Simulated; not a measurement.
# Does relaxation matter for the field gradients of K3NaSe2O8?

Start: a computed structure from the Materials Project (it need not be an observed phase), atoms as given.

```cif
data_K3NaSe2O8
_symmetry_space_group_name_H-M 'P-3m1'
_symmetry_Int_Tables_number 164
_cell_length_a 5.8141
_cell_length_b 5.8141
_cell_length_c 7.4564
_cell_angle_alpha 90.000
_cell_angle_beta 90.000
_cell_angle_gamma 120.000
loop_
_atom_site_label
_atom_site_type_symbol
_atom_site_symmetry_multiplicity
_atom_site_Wyckoff_symbol
_atom_site_fract_x
_atom_site_fract_y
_atom_site_fract_z
K1 K 1 b 0.0000 0.0000 0.5000
K2 K 2 d 0.6667 0.3333 0.1612
Na Na 1 a 0.0000 0.0000 0.0000
Se Se 2 d 0.6667 0.3333 0.7214
O7 O 6 i 0.3593 0.1797 0.8024
O13 O 2 d 0.3333 0.6667 0.4979
```

One atom of each set is listed.

The numbers come from a DFT calculation (PBE, plane waves and PAW, scalar-relativistic, 420 eV cutoff, Γ-centred 5×5×4 k-points, Fermi–Dirac smearing 0.02 eV).

The largest force at the start is 0.33 eV/Å. Relaxing the ions at fixed cell moves them by 0.026 Å at most (atom 13, O) and 0.017 Å rms. End positions:

K1 (0.0000, 0.0000, 0.5000)
K2 (0.6667, 0.3333, 0.1592)
Na (0.0000, 0.0000, 0.0000)
Se (0.6667, 0.3333, 0.7189)
O7 (0.3578, 0.1789, 0.8004)
O13 (0.3333, 0.6667, 0.5014)

| site | moved (Å) | first shell before | first shell after | V_zz before (10²¹ V/m²) | η before |
| --- | --- | --- | --- | --- | --- |
| K1 | 0.000 | 12 O at 2.89–3.36 Å | 12 O at 2.87–3.36 Å | -1.76 | 0.00 |
| K2 | 0.016 | 10 O at 2.54–3.09 Å | 10 O at 2.53–3.09 Å | 0.052 | 0.00 |
| Na | 0.000 | 6 O at 2.33 Å | 6 O at 2.34 Å | -0.24 | 0.00 |
| Se | 0.019 | 4 O at 1.64–1.66 Å | 4 O at 1.64–1.67 Å | -2.53 | 0.00 |
| O7 | 0.017 | 1 Se at 1.66 Å | 1 Se at 1.67 Å | 16.29 | 0.00 |
| O13 | 0.026 | 1 Se at 1.64 Å | 1 Se at 1.64 Å | 17.24 | 0.00 |

**Question.** How do the gradients change?

**Answer.** 

```
site  V_zz after  η after  change of V_zz
  K1       -1.86     0.00           -0.10
  K2      -0.005     0.00           -0.06
  Na       -0.29     0.00           -0.05
  Se       -2.55     0.00           -0.02
  O7       16.57     0.00           +0.28
 O13       17.53     0.00           +0.29
```

The largest change of V_zz is on O13, from 17.24 to 17.53. In per cent, |V_zz| changes by +6 on K, +1 on Se, +2 on O (all sites that start above 0.5).

Timing: of two timed runs behind this (inputs of 14 atoms), the shorter took 25 s of wall time and the longer 57 s, on one thread of Arm Neoverse V1. Launch command: `dft run input.yaml --threads 1 --pin off --max-ram 2560MiB --backend cpu --events-out ev --progress --plain --runs-dir out`. The hosts were shared, so the times are rough. The program was a development build.
